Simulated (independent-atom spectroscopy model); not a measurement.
YNbO₄: neutron scattering length density

Material: YNbO₄, density 5.502 g/cm³ (from a cell in the Crystallography Open Database). Calculated from tabulated bound coherent scattering lengths (real part) and cross sections, with absorption scaled as 1/v; nuclear scattering only.

Input settings:

```yaml
task: "neutron"
elements: ["Y", "Nb", "O"]
counts: [1, 1, 4]
density: 5.502   # g/cm^3
wavelength: 4.0   # A
hydrogen: "none present"
```

Wavelength 4 Å.

```
Scattering length density                                : 5.13 × 10⁻⁶ Å⁻²
Critical q                                               : 0.0161 Å⁻¹
Absorption coefficient                                   : 0.0729 cm⁻¹
Incoherent coefficient                                   : 0.00205 cm⁻¹
N × coherent cross section (no crystal structure)        : 0.414 cm⁻¹
1/e length, absorption and incoherent                    : 133 mm
X-ray scattering length density at Cu Kα (rₑNΣf₁, Henke) : 42.5 × 10⁻⁶ Å⁻²
```
